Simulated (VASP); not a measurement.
Write the native input for VASP 6.6.1 that does the following.

```yaml
Task: single point
Functional: PBE
Potentials_or_basis: VASP PAW PBE potentials, release 64 (Ba_sv, Ti_sv, O)
Cutoff: 520 eV
k_mesh: 7 × 7 × 3
Occupations: fermi-dirac, width 0.05 eV
Spin: no spin polarisation
Further_INCAR_settings: ALGO = Normal; EDIFF = 1e-07; NBANDS = 37
```

The structure of Ba2TiO4 lies in POSCAR:

```
Ba2TiO4
1.0
    3.9820530000      0.0000000000      0.0000000000
    0.0000000000      3.9820530000      0.0000000000
    0.0000000000      0.0000000000      8.7881510000
Ba Ti O
2 1 4
Direct
    0.0000000000      0.0000000000      0.2744290000
    0.0000000000      0.0000000000      0.7255710000
    0.5000000000      0.5000000000      0.5000000000
    0.5000000000      0.0000000000      0.5000000000
    0.5000000000      0.5000000000      0.2733830000
    0.5000000000      0.5000000000      0.7266170000
    0.0000000000      0.5000000000      0.5000000000
```

The cell comes from a database or a generator and needn't be the stable form of this composition.

The input as run:

INCAR

```
PREC = Accurate
ENCUT = 520
EDIFF = 1E-7
ISMEAR = -1
SIGMA = 0.05
LREAL = F
LASPH = T
NELM = 60
ALGO = Normal
ISIF = 2
LWAVE = F
LCHARG = F
GGA = PE
NBANDS = 37
```

KPOINTS

```
regular mesh
0
Gamma
  7 7 3
```

Potentials or basis: VASP PAW PBE potentials, release 64 (Ba_sv, Ti_sv, O).

Command:

```console
$ cat potpaw_PBE.64/Ba_sv/POTCAR potpaw_PBE.64/Ti_sv/POTCAR potpaw_PBE.64/O/POTCAR > POTCAR
$ mpirun -np 1 vasp_std > vasp.out
```

It gave:

| Property | Result |
| --- | --- |
| Pressure | -0.1 GPa |
| Largest force | 0.068 eV/Å |
| Band gap on the k mesh | 1.92 eV, indirect (least direct gap 1.97 eV) |

Caveat: spin-orbit coupling is left out, which moves the levels of the heavy elements; an odd mesh through Γ misses points on the zone boundary, where band edges often lie.

It took 2.6 min on 1 thread of Intel(R) Xeon(R) Platinum 8259CL CPU @ 2.50GHz (Skylake/Cascade Lake), with other jobs on the host, peak memory 0.29 GiB.
